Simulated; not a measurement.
Input and command of a calculation (plane waves; scalar-relativistic PAW potentials unless the input names others):

```yaml
crystal:
  lattice:
    - [3.9209698047, 0.0, 0.0]
    - [0.0, 3.0261398731, 3.1039613478]
    - [0.0, -3.0261398731, 3.1039613478]
  atoms:
    - { symbol: Ba, position: [0.0, 0.0269579697, 0.0269579697] }
    - { symbol: Ti, position: [0.5, 0.5414008291, 0.5414008291] }
    - { symbol: O, position: [0.0, 0.475812475, 0.475812475] }
    - { symbol: O, position: [0.5, 0.494195574, 0.9578531524] }
    - { symbol: O, position: [0.5, 0.9578531524, 0.494195574] }
basis:
  ecutwfc: 420
kpoints:
  mp_grid: { grid: [8, 8, 8] }
hamiltonian:
  xc: pbe
scf:
  occupations: { method: methfessel_paxton, width: 1.0 }
  max_iter: 60
output:
  forces: true
  eigenvalues: true
  stress: true
```

```bash
dft run input.yaml --threads 1 --pin off --max-ram 2560MiB --backend cpu --events-out ev --progress --plain --runs-dir out
```

Abridged log:
```
Basis set: ecut = 420 eV, 1441 PW (Γ), exchange–correlation on 54×60×60 points (8 copies of the dense FFT grid, shifted against one another)
Bands: 28, of which v1, the nominal top of the filled ones, is band 20 counted from 1 (19 counted from 0)
Symmetry: 4 space group operations
k-points: 105 of 512 (time reversal used)
SCF iter   1: F=—  HF=-10159.481251 eV  |F-HF|=—  |Δ(HF+E_count)|=         —  Δρ=2.99e-3  dr2=6.53e-3  ethr=1.77e-3  ⟨swp⟩=6.2  Hψ=14055  notcnv=0
SCF iter   2: F=—  HF=-10159.481457 eV  |F-HF|=—  |Δ(HF+E_count)|=   2.07e-4  S|Δr|=    0.00e0  Δρ=1.47e-3  dr2=1.98e-3  ethr=1.63e-5  ⟨swp⟩=1.1  Hψ=3786  notcnv=0
SCF iter   3: F=—  HF=-10159.481413 eV  |F-HF|=—  |Δ(HF+E_count)|=   4.44e-5  S|Δr|=    0.00e0  Δρ=5.80e-4  dr2=3.17e-4  ethr=4.95e-6  ⟨swp⟩=2.5  Hψ=5017  notcnv=0
SCF iter   4: F=—  HF=-10159.481366 eV  |F-HF|=—  |Δ(HF+E_count)|=   4.68e-5  S|Δr|=    0.00e0  Δρ=1.43e-4  dr2=1.11e-5  ethr=7.91e-7  ⟨swp⟩=2.0  Hψ=3745  notcnv=0
SCF iter   5: F=—  HF=-10159.481458 eV  |F-HF|=—  |Δ(HF+E_count)|=   9.19e-5  S|Δr|=    0.00e0  Δρ=2.70e-5  dr2=5.20e-7  ethr=2.77e-8  ⟨swp⟩=2.0  Hψ=4974  notcnv=0
SCF iter   6: F=-10159.481458 eV  HF=-10159.481458 eV  |F-HF|=1.52e-8  |Δ(HF+E_count)|=   1.70e-7  S|Δr|=    0.00e0  Δρ=6.77e-6  dr2=4.88e-8  ethr=2.50e-10  ⟨swp⟩=7.9  Hψ=14398  notcnv=0
SCF 1 converged in 6 iterations: F = -10159.481458 eV  dr2 = 4.88e-8
SCF converged after 6 iterations
Stability not checked: this state was not tested for a lower state beside it, because cold or Methfessel-Paxton smearing, or corrected tetrahedra, fill the levels in a way that the test cannot read (fill_not_monotonic; see scf.lower_state_search)
Free energy (F): -10159.481458 eV
Harris-Foulkes:  -10159.481458 eV  (|F-HF|=1.52e-8)
Internal energy: -10159.634561 eV  (E = F + TS)
E sigma→0 (E₀):  -10159.519734 eV
Entropy (-TS):   0.153103 eV (30.621 meV/atom)
Fermi energy:    9.882824 eV
Step filling:    the computed levels leave a gap of 2.8708 eV = 2.9 smearing widths at the electron count; against every level under it full and every level over it empty, smearing changes F+E_penalty+E_count by +20.073 meV and its σ→0 estimate by -18.203 meV
--- Forces (eV/Å), atoms counted from 1 ---
  atom   1  Ba     0.00000000     0.00000000     0.00287851
  atom   2  Ti     0.00000000     0.00000000     0.12987464
  atom   3  O      0.00000000     0.00000000    -0.01196211
  atom   4  O      0.00000000     0.06169590    -0.06041664
  atom   5  O      0.00000000    -0.06169590    -0.06041664
--- Stress (GPa, compression-positive) ---
       -5.588865       0.000000       0.000000
        0.000000      -5.645582       0.000000
        0.000000       0.000000      -5.477877
  P = ⅓ Tr σ = -5.5708 GPa (-55.708 kbar)
```

Problem. What is wrong with this input?

Solution. The fault is a smearing of electronvolts (scf.occupations: {"method": "gaussian", "width": 0.02} → {"method": "methfessel_paxton", "width": 1.0}, the first being the value of the sound run). Setting it back cures it. The run converged all the same, with an energy at zero smearing 3.82 meV/atom below the reference's, pressure -5.57 GPa, largest force 0.130 eV/Å, gap on the mesh 2.87 eV, so convergence alone doesn't show that an input is right. A reference run on usual settings, whose relaxation ended at this geometry, converged, and the end of its own relaxation has pressure -5.22 GPa, largest force 0.004 eV/Å, gap on the mesh 2.92 eV (its cell was held, or driven to that pressure on purpose).

The run took 8.8 s on 1 thread of Intel(R) Xeon(R) 6975P-C (Granite Rapids), with other jobs on the host, peak memory 0.47 GiB.